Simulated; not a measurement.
**Si2Ni: the effect of functional**

Si2Ni:

```
Ni Si
1.0
     0.00000    2.70300    2.70300
     2.70300    0.00000    2.70300
     2.70300    2.70300    0.00000
Ni Si
1 2
Direct
  0.00000 0.00000 0.00000
  0.75000 0.75000 0.75000
  0.25000 0.25000 0.25000
```

Alike in all runs:

| Property | Result |
| --- | --- |
| Program | unnamed code |
| Task | band structure |
| Potentials or basis | all-electron LAPW, scalar-relativistic |
| Cutoff | 269 eV (chosen from the basis error) |
| Basis error allowed | 0.002 eV/atom |
| k mesh | 9 × 9 × 9 |
| Occupations | fermi-dirac, width 0.05 eV |
| Spin | collinear spin, ferromagnetic start |
| Starting moments | [1.0, 0.0, 0.0] μB |

| functional | pressure (GPa) |
| --- | --- |
| PBEsol | -0.9 |
| LDA | ? |
| r2SCAN | -1.5 |

Question: What does the run with functional LDA give?

Answer: Pressure -4.3 GPa.

Caveats: the starting moments weren't kept.

Runs at the PBE level aren't shown here.

Timing: 3 timed runs behind this (inputs of 3 atoms) took 11 to 18 s of wall time each, on 4 threads of Intel Xeon Platinum 8488C (Sapphire Rapids). The hosts were shared, and the program was a development build.
